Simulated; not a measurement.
**CrAuS₂: which magnetic order is lowest?**

```yaml
crystal:
  lattice:
    - [3.48230, 2.01051, 14.30867]
    - [-1.74115, 1.00525, 7.15433]
    - [0.00000, -2.01051, 7.15433]
  atoms:
    - { symbol: Cr, position: [0.16663, 0.33327, 0.33327] }
    - { symbol: S, position: [0.47015, 0.94030, 0.94030] }
    - { symbol: S, position: [0.36265, 0.72530, 0.72530] }
    - { symbol: Au, position: [0.41635, 0.83270, 0.83270] }
    - { symbol: Cr, position: [0.66663, 0.33327, 0.33327] }
    - { symbol: S, position: [0.97015, 0.94030, 0.94030] }
    - { symbol: S, position: [0.86265, 0.72530, 0.72530] }
    - { symbol: Au, position: [0.91635, 0.83270, 0.83270] }
```

All energies were calculated with an electronic-structure code (r2SCAN; 500 eV; 4×7×7 Γ-centred mesh; fermi-dirac occupations of width 0.050 eV). The atoms are fixed and numbered as listed; spin is collinear, without spin-orbit coupling.

Different starts of the self-consistent cycle ended in different solutions. Their moments in μB:

| state | Cr1 | Cr5 | other atoms together | size of the net moment a cell |
| --- | --- | --- | --- | --- |
| A | 0.00 | 0.00 | 0.00 | 0.00 |
| B | 2.70 | 2.70 | -0.17 | 6.00 |
| C | 2.63 | -2.63 | 0.00 | 0.00 |

Site moments are taken in small spheres that don't touch (radius about 0.4 of the atom's shortest bond), so those of the magnetic atoms read low, and they needn't add up to the net moment. State A was run without spin polarisation.

**Question.** Which state has the lowest energy at zero smearing, and how far up are the others?

**Answer.** State B (parallel moments) is lowest; C (antiparallel, compensated) lies 2.1 meV above it, A (without moments) lies 506 meV above it, all counted an atom of the cell.

**Question.** Which states have a gap on the mesh, and what pressure does each exert on this cell?

**Answer.** A: no gap, -5.7 GPa; B: gap 0.88 eV, 1.6 GPa; C: gap 1.24 eV, 1.3 GPa (positive in compression). Moments take up room: without them the pressure is lower, so that state wants a smaller cell.

**Question.** Compare the parallel order B with the antiparallel order C.

**Answer.** Between B and C the moments keep their size (2.70 against 2.63 μB in the mean), so the difference mostly measures the exchange between the flipped sites: the parallel order gains 9 meV for each Cr atom. The nearest flipped pair stands 3.48 Å apart. Flipped pairs are linked through S; the widest Cr–S–Cr angle among the nearer links is 94°, at 3.48 Å between the metal atoms.

**Question.** What does magnetism gain here?

**Answer.** 506 meV an atom of the cell, or 2024 meV for each Cr atom, against state A, which has none. A run without spin would miss this and give wrong energies and forces. That state isn't the paramagnet, which keeps its moments, so this is no ordering energy.

The cell is that of a Crystallography Open Database entry, unchanged but doubled along one cell vector so that moments can oppose.

Caveats: only orders that fit this cell and collinear spins were tried, so the true order may need a larger cell or canted moments; atoms and cell are not relaxed, and each state would relax in its own way; semilocal functionals without U often misplace the states of 3d oxides, halides and chalcogenides; the k mesh is coarse, so differences of a few meV are uncertain where a state is a metal; one start a pattern, so a lower state of the same pattern may exist; the nearest magnetic atoms form triangles, which frustrates antiparallel coupling, so the true order may be non-collinear or need another cell.
